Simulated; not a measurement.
A sound run on Fe (Fmmm), volume scaled by 0.82, no spin polarisation (DFT, LDA, PAW with the program's default frozen-core files, scalar-relativistic):

```yaml
crystal:
  lattice:
    - [1.5912538204, -1.6157395948, 0.0]
    - [1.5912538204, 1.6157395948, 0.0]
    - [0.0, 0.0, 3.4722457457]
  atoms:
    - { symbol: Fe, position: [0.5, 0.5, 0.5] }
    - { symbol: Fe, position: [0.0, 0.0, 0.0] }
kpoints:
  mp_grid: { grid: [13, 13, 9] }
scf:
  occupations: { method: fermi_dirac, width: 0.08 }
hamiltonian:
  xc: lda
  pseudopotentials: { kind: paw }
output:
  forces: true
  stress: true
  eigenvalues: true
```

It converged in 6 iterations. The run has no spin polarisation. Pressure 30.77 GPa.

The input is then changed, output keys apart:

```diff
+  mixing: { algorithm: broyden, beta: 1.0, ndim: 1, preconditioner: none }
+  max_iter: 80
```

Question: What happens?

Answer: The run converged. Free energy -8839.8573 eV against -8839.8573 eV, cell moment 0.00 μB, pressure 30.77 GPa. The change did no harm here: the energy is that of the sound run to 1 meV per atom.
```
Engine: dft
Pseudopotentials: kind: paw
Pseudopotential: Fe, paw, valence charge 16, recommended cutoff 420 eV (normal), Fe.paw
Functional definition: SPW92
  exchange = slater_x
  correlation = pw_c
Crystal: 2 atoms, lattice volume = 17.855 Å³
Basis set: ecut = 420 eV, 343 PW (Γ)
Bands: 20, of which v1, the nominal top of the filled ones, is band 16 counted from 1 (15 counted from 0)
Symmetry: 16 space group operations
Space group: Fmmm (ITA 69), of the structure as read, at distance tolerance 2.6e-5 Å
k-points: 245 of 1521
Non-local potential: Fe, projectors of the file, l = 0: 3, l = 1: 2, l = 2: 3, l = 3: 1
PAW form: soft (Blöchl's): semilocal exchange-correlation on the pseudo side does not see the compensation charge
PAW frozen core: Fe, regenerated for the run's functional, and the local potential with it (the file was generated under x = pbe(κ = 0.804, μ = 0.2195149727645171), c = pbe(β = 0.06672455060314922))
PAW one-centre angular grid: Fe, 590 points (default); XC on 64 Gauss nodes
Initial density: superposition of atomic densities (neutral atoms: chi_scale 0, normalization atom), corrected by the library's trained network
Initial wavefunctions: pseudopotential atomic-orbital guess
Functional: x = slater, c = lda
SCF iter   1: F=—  HF=-8839.874543 eV  |F-HF|=—  |Δ(HF+E_count)|=         —  Δρ=2.97e-2  dr2=8.09e-2  ethr=1.77e-3  ⟨swp⟩=4.5  Hψ=18702  notcnv=0
SCF iter   2: F=—  HF=-8839.997170 eV  |F-HF|=—  |Δ(HF+E_count)|=   1.23e-1  Δρ=6.91e-2  dr2=4.88e-1  ethr=2.53e-4  ⟨swp⟩=3.0  Hψ=12435  notcnv=0  κ⁻¹=1.0e0(r=1)
[...]
  E_aug_tail   = 0.001597  (compensation charges beyond the density's cutoff)
  E_ewald      = -5131.684508
  E_core_change = 0.803071  (= ΣΔE_core)
  E_smearing   = -0.061636  (= −TS)
  E_closure    = 0.000000  (closes the sum)
  Σ components = -8839.857286   (vs F -8839.857286, Δ=0.00e0)
--- Forces (eV/Å), atoms counted from 1 ---
  atom   1  Fe     0.00000000    -0.00000000     0.00000000
  atom   2  Fe     0.00000000    -0.00000000     0.00000000
  max |Σ_I F_I| component: 1.53e-29 eV/Å
--- Stress (GPa, compression-positive) ---
       42.214717       0.000000       0.000000
       -0.000000      37.825578       0.000000
        0.000000       0.000000      12.281892
  P = ⅓ Tr σ = 30.7741 GPa (307.741 kbar)
--- Band table (eV; the first three rows and the last of 245) ---
  k-point 0: bands = ["-62.4679", "-62.2294", "-29.2254", "-28.6077", "-28.5856", "-28.3545", "-28.3336", "-28.3335", "14.5132", "18.2045", "19.1173", "21.6276", "22.4031", "22.5353", "23.6023", "24.5219", "25.4403", "25.6817", "25.7717", "26.4182"]
  k-point 1: bands = ["-62.4607", "-62.2366", "-29.2006", "-28.5995", "-28.5781", "-28.3823", "-28.3418", "-28.3412", "14.6918", "18.2518", "19.1831", "21.5395", "22.4826", "22.6092", "23.4971", "24.5476", "25.4110", "25.5549", "25.6361", "25.8124"]
  k-point 2: bands = ["-62.4399", "-62.2573", "-29.1288", "-28.5759", "-28.5564", "-28.4620", "-28.3658", "-28.3633", "15.2120", "18.3453", "19.3755", "21.2913", "22.7169", "22.8273", "23.2069", "24.4882", "24.6231", "25.2067", "25.2637", "25.3283"]
  k-point 244: bands = ["-62.1634", "-62.1612", "-29.0804", "-29.0631", "-29.0064", "-28.9847", "-28.6488", "-28.6424", "19.2980", "19.3004", "20.6007", "20.7522", "21.4449", "21.6339", "23.8989", "23.9102", "25.9872", "25.9990", "33.2265", "34.5073"]
```

Time and hardware: of two timed runs behind this (inputs of 2 atoms), the shorter took 5.2 s of wall time and the longer 6.4 s, on one thread of Arm Neoverse V1. Launch command: `dft run input.yaml --threads 1 --pin off --max-ram 3072MiB --backend cpu --events-out ev --progress --plain --runs-dir out`. The hosts were shared, so the times are rough. The program was a development build.
